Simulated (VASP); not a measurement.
A run of VASP 6.6.1 is set up as follows.

INCAR

```
PREC = Accurate
ENCUT = 520
EDIFF = 1E-7
ISMEAR = 0
SIGMA = 0.02
LREAL = F
LASPH = T
NELM = 100
ALGO = Normal
ISIF = 2
LWAVE = F
LCHARG = T
GGA = PE
LELF = T
LVHAR = T
NBANDS = 24
```

KPOINTS

```
Automatic mesh
0
Gamma
  9 9 4
```

The input POSCAR:

```
BaO
1.0
    4.0027679669      0.0000000000      0.0000000000
   -2.0013839835      3.4664987448      0.0000000000
    0.0000000000      0.0000000000      6.7754386992
Ba O
2 2
Direct
    0.3333333300      0.6666666700      0.2500000000
    0.6666666700      0.3333333300      0.7500000000
    0.0000000000      0.0000000000      0.5000000000
    0.0000000000      0.0000000000      0.0000000000
```

Potentials or basis: VASP PAW PBE potentials, release 64 (Ba_sv, O).

Run with:

```bash
$ cat potpaw_PBE.64/Ba_sv/POTCAR potpaw_PBE.64/O/POTCAR > POTCAR
$ mpirun -np 1 vasp_std > vasp.out
```

Q: What does it give for the pressure?

A: -4.9 GPa.

Q: What does it give for the band gap on the k mesh?

A: 2.31 eV, indirect (least direct gap 2.45 eV).

Stress tensor (GPa, compression positive):
```
-5.73  0.00  0.00
 0.00 -5.73  0.00
 0.00  0.00 -3.29
```

Caveat: spin-orbit coupling is left out, which moves the levels of the heavy elements; an odd mesh through Γ misses points on the zone boundary, where band edges often lie.

Cost: the PBE single point behind this (4 atoms in its input) took 74 s (wall time) on one MPI rank of Intel Xeon Platinum 8259CL (Skylake/Cascade Lake). The host was shared with other jobs.
